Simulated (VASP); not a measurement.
Input of a VASP 6.6.1 run:

INCAR

```
SYSTEM = Al2O3
  PREC = Accurate
  ENCUT = 520
  EDIFF = 1E-7
  ISMEAR = 0
  SIGMA = 0.02
  LREAL = .FALSE.
  LASPH = .TRUE.
  NELM = 60
  ALGO = Fast
  ISIF = 2
  LWAVE = .FALSE.
  LCHARG = .FALSE.
  GGA = PE
  LOPTICS = .TRUE.
  NBANDS = 56
  NEDOS = 2000
  CSHIFT = 0.1
```

KPOINTS

```
Automatic mesh
0
G
  5 5 5
  0 0 0
```

Contents of POSCAR:

```
Al2O3
1.0
    2.3988000139      1.3849478338      4.4627087000
   -2.3988000139      1.3849478338      4.4627087000
    0.0000000000     -2.7698956675      4.4627087000
Al O
4 6
Direct
    0.6931981500      0.6931981500      0.6931981500
    0.3068018500      0.3068018500      0.3068018500
    0.5000000000      0.5000000000      0.5000000000
    0.0000000000      0.0000000000      0.0000000000
    0.1079725200      0.3960377100      0.7203614700
    0.2796385300      0.8920274800      0.6039622900
    0.6039622900      0.2796385300      0.8920274800
    0.3960377100      0.7203614700      0.1079725200
    0.7203614700      0.1079725200      0.3960377100
    0.8920274800      0.6039622900      0.2796385300
```

Potentials or basis: VASP PAW PBE potentials, release 64 (Al, O).

Launch:

```sh
$ cat potpaw_PBE.64/Al/POTCAR potpaw_PBE.64/O/POTCAR > POTCAR
$ mpirun -np 1 vasp_std > vasp.out
```

Question: What does it give for the band gap on the k mesh?

Answer: 6.07 eV, indirect (least direct gap 6.09 eV).

Question: Predict the largest force.

Answer: 0.246 eV/Å.

Dielectric function (mean over the directions given):
| energy (eV) | real part | imaginary part |
| --- | --- | --- |
| 0.33 | 3.09 | 0.00 |
| 1.31 | 3.12 | 0.00 |
| 2.37 | 3.18 | 0.01 |
| 3.35 | 3.27 | 0.01 |
| 4.41 | 3.44 | 0.02 |
| 5.47 | 3.76 | 0.04 |
| 6.45 | 4.22 | 0.17 |
| 7.51 | 4.24 | 0.47 |
| 8.58 | 4.45 | 1.70 |
| 9.56 | 5.34 | 2.32 |
| 10.62 | 4.26 | 3.89 |
| 11.60 | 3.46 | 4.15 |
| 12.66 | 1.93 | 4.59 |
| 13.72 | 1.09 | 4.09 |
| 14.70 | 1.25 | 3.65 |
| 15.76 | 0.18 | 4.40 |
| 16.83 | -0.33 | 3.59 |
| 17.81 | -0.92 | 3.08 |
| 18.87 | -1.41 | 2.15 |
| 19.93 | -1.20 | 1.23 |

Caveat: spectra need much finer meshes, so this one isn't converged; independent-particle spectra lack excitons; an odd mesh through Γ misses points on the zone boundary, where band edges often lie.

Time and hardware: the VASP run behind this (10 atoms in its input) took 2.4 min of wall time on one MPI rank of Intel Xeon Platinum 8259CL (Skylake/Cascade Lake). The host was shared with other jobs, which can slow a run.
